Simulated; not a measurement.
The system is ZrB.

```xyz
2
Lattice="0.0000 2.3250 2.3250 2.3250 0.0000 2.3250 2.3250 2.3250 0.0000" Properties=species:S:1:pos:R:3 pbc="T T T"
Zr   -0.0191    0.0027   -0.0103
B     2.3334    2.3190    2.3319
```

The cell isn't the ideal one: atoms moved at random, drawn with an rms of 0.02 Å.

- Program: an electronic-structure code
- Task: relaxation of cell and atoms
- Functional: PBE
- Dispersion: D3(BJ)
- Potentials or basis: all-electron LAPW, scalar-relativistic
- Basis error allowed: 0.001 eV/atom
- k mesh: 10 × 10 × 10
- Occupations: fermi-dirac, width 0.01 eV
- Spin: no spin polarisation

At the start: volume 12.57 Å³/atom.

Where does the relaxation end?

Over 6 steps the energy falls by 144.8 meV/atom and the volume is 14.35 Å³/atom (+14.2 %); space group Fm-3m (No. 225, to 0.05 Å).

The path:
```
step  energy change (eV)  largest force (eV/Å)  volume (Å³)
   1              0.0000                0.3129        25.14
   2             -0.2866                0.1413        28.99
   3             -0.2889                0.0916        28.75
   4             -0.2896                0.0005        28.70
   5             -0.2896                0.0001        28.70
   6             -0.2896                0.0001        28.70
```

Final structure:
```cif
data_structure
_symmetry_space_group_name_H-M 'P 1'
_symmetry_Int_Tables_number 1
_cell_length_a 3.4366
_cell_length_b 3.4362
_cell_length_c 3.4366
_cell_angle_alpha 60.001
_cell_angle_beta 60.002
_cell_angle_gamma 59.999
_cell_volume 28.70
loop_
_atom_site_label
_atom_site_type_symbol
_atom_site_fract_x
_atom_site_fract_y
_atom_site_fract_z
_atom_site_occupancy
Zr1 Zr 0.00043 0.99884 0.99886 1
B1 B 0.50043 0.49884 0.49886 1
```

The PBE+D3(BJ) cell relaxation behind this (2 atoms in its input) took 1.9 min of wall time on one thread of AMD EPYC 9R45 (Zen 5), with a peak memory of 0.86 GiB. The command was `dft run input.yaml --threads 1 --pin off --max-ram 2560MiB --backend cpu --events-out ev --progress --plain --runs-dir out`. The host was shared, and the program was a development build.
